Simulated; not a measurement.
**TlCl under changes of volume**

One of the cells (28.179 Å³/atom); the others are scaled copies at fixed shape and fractional positions:

```
Tl Cl
1.0
     3.83400    0.00000    0.00000
     0.00000    3.83400    0.00000
     0.00000    0.00000    3.83400
Tl Cl
1 1
Direct
  0.00000 0.00000 0.00000
  0.50000 0.50000 0.50000
```

```yaml
Program: an electronic-structure code
Functional: r2SCAN
Potentials_or_basis: all-electron LAPW, scalar-relativistic
Cutoff: 146 eV (chosen from the basis error)
Basis_error_allowed: 0.001 eV/atom
k_mesh: 7 × 7 × 7
Occupations: fermi-dirac, width 0.05 eV
Spin: no spin polarisation
```

```tsv
volume (Å³/atom)	energy over the lowest point (meV/atom)	pressure (GPa)	gap on the mesh (eV)
26.488	?	?	?
27.052	5.02	1.4	2.88
27.615	1.38	0.7	2.91
28.179	0.00	0.1	2.94
28.743	0.64	-0.4	2.97
29.306	3.07	-0.9	2.99
29.870	7.07	-1.3	3.01
```

Task: What does the run at 26.488 Å³/atom give?

Result: Energy over the lowest point 11.23 meV/atom; pressure 2.2 GPa; gap on the mesh 2.85 eV.

Worked out: A Birch-Murnaghan fit of order 3 (a polynomial in V^(-2/3)) to the other rows has its minimum at 28.27 Å³/atom with B0 = V·E''(V) = 28 GPa and B' = 5.1. It gives 11.24 meV/atom at 26.488 Å³/atom, against the run's 11.23, and -dE/dV = 2.2 GPa, against 2.2. A straight line through the other rows of the gap, of slope 1.33 eV per unit of ln V (its deformation potential), extrapolates to 2.86 eV, against the run's 2.85.

Energies are extrapolated to zero smearing.

Caveats: spin-orbit coupling is left out, which as a rule narrows the gap of such compounds by several tenths of an eV; an odd mesh through Γ misses points on the zone boundary, where band edges often lie.

Timing: 7 timed runs behind this (r2SCAN single point; inputs of 2 atoms) took 4.1 to 6.4 s of wall time each (median 5.7 s), on one thread of Intel Xeon 6975P-C (Granite Rapids). Launch command: `dft run input.yaml --threads 1 --pin off --max-ram 3072MiB --backend cpu --events-out ev --progress --plain --runs-dir out`. The hosts were shared, so the times are rough. The program was a development build.
